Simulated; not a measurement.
# Which way does GaAs + AlN ⇌ GaN + AlAs run?

Plane-wave DFT with scalar-relativistic PAW potentials, cutoff 420 eV, Γ-centred meshes chosen by cell and gap, Gaussian smearing with energies taken to zero width. Every cell was relaxed (cell and atoms) in a run of its own, within the symmetry of its start. Functional: PBEsol.

Total energies hold large constants for each element; a whole number of eV per atom of each element is taken off below, which cancels in a balanced reaction.

| compound | lowest structure computed | structures tried | V (Å³/atom) | gap on mesh (eV) | E (eV per formula unit, common shift removed) |
| --- | --- | --- | --- | --- | --- |
| GaAs | F-43m | 2 | 22.64 | 0.43 | -0.8589 |
| AlN | P6_3mc | 3 | 10.46 | 4.09 | -2.9583 |
| GaN | P6_3mc | 2 | 11.37 | 1.88 | -1.8471 |
| AlAs | F-43m | 2 | 22.86 | 1.34 | -0.4421 |

Task: Work out the reaction energy at 0 K.

Result: ΔE = E(GaN) + E(AlAs) − E(GaAs) − E(AlN) = 1.528 eV, or 147 kJ per mole of reaction (382 meV/atom). The left side is lower: Ga takes As and Al takes N. Pauling's electronegativities (Al 1.61, Ga 1.81; As 2.18, N 3.04) would pair Al with N, the most ionic bond; the result follows that. All four are computed as solids; where they are solids at ordinary conditions entropy changes little. A lower structure that wasn't tried would shift the value, and mixed crystals may lie lower than either side.

Cost: 4 timed runs behind this (PBEsol cell relaxation; inputs of 2 to 4 atoms) needed 0.73 to 30 s of wall time each, on 4 threads of various AMD EPYC and Intel Xeon processors. Launch command: `dft run input.yaml --threads 4 --pin off --max-ram 8192MiB --backend cpu --events-out ev --progress --plain --runs-dir out`. The hosts were shared, so the times are rough. The program was a development build.
